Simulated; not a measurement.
# How much does the functional matter for the cell of CaCd₂P₂?

The starting cell is an entry of the Crystallography Open Database (1977):

```
Ca Cd P
1.0
     4.27700    0.00000    0.00000
    -2.13850    3.70399    0.00000
     0.00000    0.00000    7.03100
Ca Cd P
1 2 2
Direct
  0.00000 0.00000 0.00000
  0.33333 0.66667 0.63690
  0.66667 0.33333 0.36310
  0.33333 0.66667 0.24050
  0.66667 0.33333 0.75950
```

Atoms and cell were relaxed at zero pressure with plane-wave PAW DFT (one set of PAW datasets, made under PBE, for all functionals; 420 eV; 6×6×4 Γ-centred mesh, fermi-dirac occupations of width 0.020 eV; no spin polarisation, no spin-orbit coupling, no dispersion correction), keeping the symmetry (P-3m1, No. 164).

**Question.** How do the functionals compare with each other and with the entry?

**Answer.** The relaxed conventional cells:

| functional | a (Å) | c (Å) | volume (Å³/atom) | formation energy (eV/atom) |
| --- | --- | --- | --- | --- |
| LDA | 4.200 | 6.829 | 20.87 | -0.619 |
| PBEsol | 4.248 | 6.924 | 21.64 | -0.599 |
| PBE | 4.312 | 7.061 | 22.74 | -0.594 |
| the entry | 4.277 | 7.031 | 22.28 | – |

LDA gives the smallest volume and PBE the largest, 8.9 % more, the usual order, since LDA overbinds and PBE's gradient terms loosen the lattice. Against the entry's volume: LDA -6.3 %, PBEsol -2.8 %, PBE +2.1 %; PBE comes nearest. The formation energies span 0.02 eV an atom, lowest under LDA.

Caveats: each relaxation keeps the start's symmetry, so a distorted cell may lie lower; computed cells are at 0 K with fixed nuclei, while the entry holds thermal expansion, often some tenths of a per cent in volume and more in soft crystals; formation energies are at zero smearing against the elements' usual phases under the same functional, gases as free molecules, uncorrected.

Run times: 4 timed runs behind this (inputs of 5 atoms) took 15 to 33 s of wall time each, on 2 threads of Intel Xeon Platinum 8488C (Sapphire Rapids). Launch command: `dft run input.yaml --threads 2 --pin off --max-ram 5632MiB --backend cpu --events-out ev --progress --plain --runs-dir out`. The hosts were shared, so the times are rough. The program was a development build.
